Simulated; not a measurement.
# Ta: one candidate structure

Where does Ta go from the start given, structure listed in a database for this formula (P-42_1m, No. 113)?

Program: an electronic-structure code. Level of theory: DFT PBE, scalar-relativistic, plane waves, PAW. These are calculated values, not measurements.

**1. The structure to begin with**

Symmetry: P-42_1m, No. 113, tetragonal system. Conventional cell: a = 10.222 Å, b = 10.222 Å, c = 5.308 Å, α = 90.00°, β = 90.00°, γ = 90.00°. Around Ta (site symmetry 2mm) lie 12 Ta at 2.76 to 3.07 Å. Around Ta (site symmetry 1) lie 12 Ta at 2.76 to 3.13 Å. Ta (site symmetry 1) has 6 Ta at 2.72 to 2.91 Å as nearest neighbours. Ta (site symmetry m) has 9 Ta at 2.82 to 3.13 Å as nearest neighbours. Ta (site symmetry m) has 7 Ta at 2.65 to 2.97 Å as nearest neighbours. Ta (site symmetry m) has 7 Ta at 2.65 to 3.00 Å as nearest neighbours.

Structure file:

```cif
data_structure
_symmetry_space_group_name_H-M 'P-42_1m'
_symmetry_Int_Tables_number 113
_cell_length_a 10.2221
_cell_length_b 10.2221
_cell_length_c 5.3082
_cell_angle_alpha 90.000
_cell_angle_beta 90.000
_cell_angle_gamma 90.000
_cell_volume 554.65
loop_
_atom_site_label
_atom_site_type_symbol
_atom_site_symmetry_multiplicity
_atom_site_Wyckoff_symbol
_atom_site_fract_x
_atom_site_fract_y
_atom_site_fract_z
_atom_site_occupancy
Ta1 Ta 2 c 0.00000 0.50000 0.24247 1
Ta2 Ta 8 f 0.93233 0.76097 0.24325 1
Ta3 Ta 8 f 0.87175 0.03462 0.25674 1
Ta4 Ta 4 e 0.89495 0.60505 0.74059 1
Ta5 Ta 4 e 0.68095 0.81905 0.00223 1
Ta6 Ta 4 e 0.81887 0.31887 0.49924 1
```

(A quick probe on a coarse mesh, which set the mesh and smearing, is not shown.)

**3. Relaxing cell and atoms**

The input, input.yaml:

```yaml
crystal:
  lattice:
    - [10.22206745, 0.0, 0.0]
    - [0.0, 10.22206745, 0.0]
    - [0.0, 0.0, 5.30817345]
  atoms:
    - { symbol: Ta, position: [0.0, 0.5, 0.24247177] }
    - { symbol: Ta, position: [0.5, 0.0, 0.75752823] }
    - { symbol: Ta, position: [0.93233197, 0.76096598, 0.24325356] }
    - { symbol: Ta, position: [0.76096598, 0.06766803, 0.75674644] }
    - { symbol: Ta, position: [0.23903402, 0.93233197, 0.75674644] }
    - { symbol: Ta, position: [0.06766803, 0.23903402, 0.24325356] }
    - { symbol: Ta, position: [0.56766803, 0.26096598, 0.75674644] }
    - { symbol: Ta, position: [0.43233197, 0.73903402, 0.75674644] }
    - { symbol: Ta, position: [0.26096598, 0.43233197, 0.24325356] }
    - { symbol: Ta, position: [0.73903402, 0.56766803, 0.24325356] }
    - { symbol: Ta, position: [0.87175196, 0.03461636, 0.2567367] }
    - { symbol: Ta, position: [0.03461636, 0.12824804, 0.7432633] }
    - { symbol: Ta, position: [0.96538364, 0.87175196, 0.7432633] }
    - { symbol: Ta, position: [0.12824804, 0.96538364, 0.2567367] }
    - { symbol: Ta, position: [0.62824804, 0.53461636, 0.7432633] }
    - { symbol: Ta, position: [0.37175196, 0.46538364, 0.7432633] }
    - { symbol: Ta, position: [0.53461636, 0.37175196, 0.2567367] }
    - { symbol: Ta, position: [0.46538364, 0.62824804, 0.2567367] }
    - { symbol: Ta, position: [0.89494771, 0.60505229, 0.74058596] }
    - { symbol: Ta, position: [0.60505229, 0.10505229, 0.25941404] }
    - { symbol: Ta, position: [0.39494771, 0.89494771, 0.25941404] }
    - { symbol: Ta, position: [0.10505229, 0.39494771, 0.74058596] }
    - { symbol: Ta, position: [0.68095458, 0.81904542, 0.00222637] }
    - { symbol: Ta, position: [0.81904542, 0.31904542, 0.99777363] }
    - { symbol: Ta, position: [0.18095458, 0.68095458, 0.99777363] }
    - { symbol: Ta, position: [0.31904542, 0.18095458, 0.00222637] }
    - { symbol: Ta, position: [0.81887037, 0.31887037, 0.49923693] }
    - { symbol: Ta, position: [0.31887037, 0.18112963, 0.50076307] }
    - { symbol: Ta, position: [0.68112963, 0.81887037, 0.50076307] }
    - { symbol: Ta, position: [0.18112963, 0.68112963, 0.49923693] }
basis:
  ecutwfc: 420
kpoints:
  mp_grid: { grid: [4, 4, 8] }
hamiltonian:
  xc: pbe
scf:
  occupations: { method: gaussian, width: 0.1 }
output:
  forces: true
  stress: true
  eigenvalues: true
relax:
  adjacent_minimum: "off"
  f_tol: 0.01
  max_steps: 80
  cell: { stress_tol: 0.05 }
```

What does the calculation give?

The runs gave:

```
       quantity                                                                        value
           cell  a = 10.246 Å, b = 10.246 Å, c = 5.336 Å, α = 90.00°, β = 90.00°, γ = 90.00°
    space group                                                            P-42_1m (No. 113)
         volume                                                                18.67 Å³/atom
gap on the mesh                                                                 none (metal)
```

In words: The space group stayed P-42_1m, and from the first guess the volume went from 18.49 to 18.67 Å³/atom. Spin-orbit coupling is left out for Ta.

**Sources of the measured values.**

Electrical resistivity is the best established property here, measured on thin films. A film sputtered directly onto thermally grown oxide on silicon gave 173 μΩ cm by four-point probe [3]. A film sputtered at room temperature on Si(001) without a buffer layer gave 189 μΩ cm in a four-wire Hall-bar measurement, with weak temperature dependence down to 2 K and a residual resistivity ratio of 0.99 [2]. A 6 nm film gave 237 μΩ cm at room temperature, which the source finds in line with the β phase [1]; surface scattering may raise this value. The near-unity ratio points to strong disorder scattering, so a phonon-limited calculation for the ideal crystal would probably fall below these values.

The remaining values are doubtful for this phase. A superconducting transition at 4.5 K, seen in the microwave surface resistance of a foil [5], belongs to bcc tantalum, as β-Ta superconducts only at much lower temperatures. The electron-phonon coupling constant of 0.83, fitted to the electronic Raman continuum of a bulk single crystal [4], belongs to bcc tantalum too. A metallic Ta 3d₅/₂ binding energy of 1731.4 eV, from hard X-ray photoemission on a buried electrode [6], is unusual, lying a few eV below the commonly tabulated level.

Sources

[1] "Unidirectional spin Hall magnetoresistance in ferromagnet/normal metal bilayers" (2015, arXiv:1502.06898)
[2] "Microwave characterization of tantalum superconducting resonators on silicon substrate with niobium buffer layer" (2023, arXiv:2306.15258)
[3] "Demonstration of tantalum as a structural material for MEMS thermal actuators" (2021, doi:10.1038/s41378-020-00232-z)
[4] "Electronic Raman scattering in metals: effects of electron-phonon coupling" (2012, arXiv:1204.4582)
[5] "Surface-resistance measurements using superconducting stripline resonators" (2013, arXiv:1309.5331)
[6] "Chemistry of resistivity changes in TiTe/Al2O3 conductive-bridge memories" (2018, doi:10.1038/s41598-018-36131-7)

Wall time of the runs with 30 atoms in the input: PBE single point, 12 s; PBE cell relaxation, 5.8 min. They ran on 4 threads (processor not recorded). Each time covers all that its run computed. The program was a development build.
